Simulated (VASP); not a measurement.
SiF4:

```xyz
10
Lattice="-2.7050 2.7050 2.7050 2.7050 -2.7050 2.7050 5.4100 5.4100 0.0000" Properties=species:S:1:pos:R:3 pbc="T T T"
Si    2.7845    7.7799    2.5016
Si    2.7845    2.3699    2.5016
F     0.9106    1.0143    0.9814
F     3.6156    3.7193    3.6864
F     0.9106   -0.8467    4.5303
F     3.6156    1.8583    1.8253
F     1.7546    1.8583    3.6864
F     4.4596    4.5633    0.9814
F     1.7546   -1.6907    1.8253
F     1.7546    3.7193    1.8253
```

The cell isn't the ideal one: atoms moved 0.5 Å in one direction.

Program: VASP 6.6.1. Alike in all runs: task band structure; no spin polarisation; cell atoms moved 0.5 Å in one direction; k mesh 5 × 5 × 3; cutoff (eV) 520; smearing fermi-dirac 0.05 eV.

Task: Order these runs on this cell by their pressure, lowest first.
A. level PBE; potentials or basis VASP PAW PBE potentials, release 64 (Si, F)
B. level revPBE; potentials or basis VASP PAW PBE potentials, release 64 (Si, F)
C. level LDA; potentials or basis VASP PAW LDA potentials, release 64 (Si, F)
D. level PBEsol; potentials or basis VASP PAW PBE potentials, release 64 (Si, F)

Result: C (15.1 GPa), D (18.9 GPa), A (20.4 GPa), B (22.3 GPa).

Caveats: the PAW data sets were made with another functional, which shifts forces and pressure a little (some runs).

Wall time of the runs with 10 atoms in the input: revPBE band structure, 6.2 min; LDA band structure, 6.4 min; PBEsol band structure, 6.7 min; PBE band structure, 6.7 min. They ran on one MPI rank of Intel Xeon Platinum 8488C (Sapphire Rapids). Launch command: `mpirun -np 1 vasp_std > vasp.out`. Each time covers all that its run computed. The hosts were shared with other jobs, which can slow a run.
